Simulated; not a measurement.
Input and command of a calculation (plane waves; scalar-relativistic PAW potentials unless the input names others):

```yaml
crystal:
  lattice:
    - [3.6375038041, 0.0, 0.0]
    - [-1.818751902, 3.1501707007, 0.0]
    - [0.0, 0.0, 6.7770793661]
  atoms:
    - { symbol: Ca, position: [0.3333333333, 0.6666666667, 0.25] }
    - { symbol: Ca, position: [0.6666666667, 0.3333333333, 0.75] }
    - { symbol: H, position: [0.6666666667, 0.3333333333, 0.0920871042] }
    - { symbol: H, position: [0.3333333333, 0.6666666667, 0.9079128958] }
    - { symbol: H, position: [0.3333333333, 0.6666666667, 0.5920871042] }
    - { symbol: H, position: [0.6666666667, 0.3333333333, 0.4079128958] }
basis:
  ecutwfc: 420
kpoints:
  mp_grid: { grid: [10, 10, 5] }
hamiltonian:
  xc: pbe
scf:
  occupations: { method: gaussian, width: 0.1 }
  initial_density: { chi_scale: 0.3 }
output:
  forces: true
  eigenvalues: true
  stress: true
```

```bash
dft run input.yaml --threads 2 --pin off --max-ram 5120MiB --backend cpu --events-out ev --progress --plain --runs-dir out
```

Abridged log:
```
Basis set: ecut = 420 eV, 1499 PW (Γ), exchange–correlation on 50×50×96 points (8 copies of the dense FFT grid, shifted against one another)
Bands: 18, of which v1, the nominal top of the filled ones, is band 12 counted from 1 (11 counted from 0)
Symmetry: 24 space group operations
k-points: 42 of 500
SCF iter   1: F=—  HF=-3699.798522 eV  |F-HF|=—  |Δ(HF+E_count)|=         —  Δρ=5.39e-2  dr2=2.28e0  ethr=3.10e-3  ⟨swp⟩=7.4  Hψ=4707  notcnv=0
SCF iter   2: F=—  HF=-3699.341272 eV  |F-HF|=—  |Δ(HF+E_count)|=   4.57e-1  Δρ=2.87e-2  dr2=8.47e-1  ethr=3.10e-3  ⟨swp⟩=2.0  Hψ=1285  notcnv=0  defer=64
SCF iter   3: F=—  HF=-3699.142330 eV  |F-HF|=—  |Δ(HF+E_count)|=   1.99e-1  Δρ=5.88e-3  dr2=4.43e-2  ethr=3.10e-3  ⟨swp⟩=2.0  Hψ=1042  notcnv=0  defer=64
SCF iter   4: F=—  HF=-3699.164016 eV  |F-HF|=—  |Δ(HF+E_count)|=   2.17e-2  Δρ=1.17e-3  dr2=1.68e-3  ethr=1.85e-4  ⟨swp⟩=2.5  Hψ=1044  notcnv=0  defer=64
SCF iter   5: F=—  HF=-3699.167068 eV  |F-HF|=—  |Δ(HF+E_count)|=   3.05e-3  Δρ=2.58e-4  dr2=4.56e-5  ethr=7.01e-6  ⟨swp⟩=2.5  Hψ=1202  notcnv=0  defer=64
SCF iter   6: F=—  HF=-3699.167179 eV  |F-HF|=—  |Δ(HF+E_count)|=   1.11e-4  Δρ=4.96e-5  dr2=1.59e-6  ethr=1.90e-7  ⟨swp⟩=2.1  Hψ=1185  notcnv=0  defer=63
SCF iter   7: F=-3699.167180 eV  HF=-3699.167180 eV  |F-HF|=6.63e-8  |Δ(HF+E_count)|=   4.40e-7  Δρ=6.26e-6  dr2=2.57e-8  ethr=4.17e-10  ⟨swp⟩=9.4  Hψ=4246  notcnv=0
SCF 1 converged in 7 iterations: F = -3699.167180 eV  dr2 = 2.57e-8
SCF converged after 7 iterations
Free energy (F): -3699.167180 eV
Harris-Foulkes:  -3699.167180 eV  (|F-HF|=6.63e-8)
Internal energy: -3699.164560 eV  (E = F + TS)
E sigma→0 (E₀):  -3699.165870 eV
Entropy (-TS):   -0.002620 eV (-0.437 meV/atom)
Fermi energy:    5.938054 eV
--- Forces (eV/Å), atoms counted from 1 ---
  atom   1  Ca     0.00000000     0.00000000     0.00000000
  atom   2  Ca     0.00000000     0.00000000     0.00000000
  atom   3  H      0.00000000     0.00000000    -0.00102160
  atom   4  H      0.00000000     0.00000000     0.00102160
  atom   5  H      0.00000000     0.00000000    -0.00102160
  atom   6  H      0.00000000     0.00000000     0.00102160
--- Stress (GPa, compression-positive) ---
       -0.032726       0.000000       0.000000
        0.000000      -0.032726       0.000000
        0.000000       0.000000       0.064290
  P = ⅓ Tr σ = -0.0004 GPa (-0.004 kbar)
```

Apart from outputs, empty bands and the relaxation, which only the reference makes, the input differs from a reference run on usual settings in kpoints.mp_grid.grid: [12, 12, 6] → [10, 10, 5]; scf.initial_density.chi_scale: not typed → 0.3. The reference, at the same geometry, ended its own course with pressure -0.01 GPa, largest force 0.001 eV/Å, no gap on the mesh. This run converged in 7 SCF iterations with an energy at zero smearing 0.31 meV/atom below the reference's, pressure 0.00 GPa, largest force 0.001 eV/Å, no gap on the mesh. Its k mesh is looser than usual, yet energy, pressure and forces hardly moved.

The run took 1.3 s on 2 threads of Arm Neoverse V2 (shared host), peak memory 0.31 GiB.